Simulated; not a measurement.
The system is TiAg.

```xyz
4
Lattice="2.9038 0.0000 0.0000 0.0000 2.9038 0.0000 0.0000 0.0000 8.1327" Properties=species:S:1:pos:R:3 pbc="T T T"
Ag    1.4519    0.0000    5.0972
Ag    0.0000    1.4519    3.0355
Ti    1.4519    0.0000    0.9476
Ti    0.0000    1.4519    7.1851
```

The cell comes from a database or a generator and needn't be the stable form of this composition.

Base run:

- Program: an electronic-structure code
- Functional: PBEsol
- Potentials or basis: all-electron LAPW, scalar-relativistic
- Cutoff: 238 eV
- Density cutoff: 950 eV
- Basis error allowed: 0.001 eV/atom
- k mesh: 9 × 9 × 4
- Occupations: fermi-dirac, width 0.05 eV
- Spin: no spin polarisation

Its results: pressure -3.7 GPa; largest force 0.129 eV/Å.

**Question.** The run is repeated on the same cell with these changes: functional from PBEsol to r2SCAN; basis error allowed from 0.001 eV/atom to 0.002 eV/atom. What comes out?

**Answer.** Pressure -0.3 GPa; largest force 0.158 eV/Å.

Not every run made on this cell is shown here.

Wall time of the runs with 4 atoms in the input: PBEsol single point, 27 s on 2 threads of Arm Neoverse V1; r2SCAN band structure, 27 s on 2 threads of Arm Neoverse V2. Each time covers all that its run computed. The hosts were shared, so the times are rough. The program was a development build.
